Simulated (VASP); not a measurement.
The system is Cu2O (Cuprite).

```xyz
6
Lattice="4.2600 0.0000 0.0000 0.0000 4.2600 0.0000 0.0000 0.0000 4.2600" Properties=species:S:1:pos:R:3 pbc="T T T"
Cu    3.1950    1.0650    3.1950
Cu    3.1950    3.1950    1.0650
Cu    1.0650    3.1950    3.1950
Cu    1.0650    1.0650    1.0650
O     2.1300    2.1300    2.1300
O     0.0000    0.0000    0.0000
```

```yaml
Program: VASP 6.6.1
Task: relaxation of cell and atoms
Functional: PBE
Potentials_or_basis: VASP PAW PBE potentials, release 64 (Cu, O_h)
Cutoff: 980 eV
k_mesh: 6 × 6 × 6
Occupations: fermi-dirac, width 0.05 eV
Spin: no spin polarisation
```

At the start: pressure 4.1 GPa; volume 12.88 Å³/atom.

Problem. Where does the relaxation end?

Solution. Over 3 steps the energy falls by 5.5 meV/atom and the volume is 13.33 Å³/atom (+3.5 %); space group Pn-3m (No. 224, to 0.05 Å).

The path:
| step | energy change (eV) | largest force (eV/Å) | pressure (GPa) | volume (Å³) |
| --- | --- | --- | --- | --- |
| 1 | 0.0000 | 0.0000 | 4.07 | 77.31 |
| 2 | -0.0286 | 0.0000 | -1.56 | 81.03 |
| 3 | -0.0332 | 0.0000 | 0.02 | 79.98 |

Final structure:
```
Cu O
1.0
     4.30846    0.00000    0.00000
     0.00000    4.30846    0.00000
     0.00000    0.00000    4.30846
Cu O
4 2
Direct
  0.75000 0.25000 0.75000
  0.75000 0.75000 0.25000
  0.25000 0.75000 0.75000
  0.25000 0.25000 0.25000
  0.50000 0.50000 0.50000
  0.00000 0.00000 0.00000
```

Time and hardware: the PBE cell relaxation behind this (6 atoms in its input) took 4.1 min on one MPI rank of Intel Xeon Platinum 8559C (Emerald Rapids). The command was `mpirun -np 1 vasp_std > vasp.out`. The host was shared with other jobs.
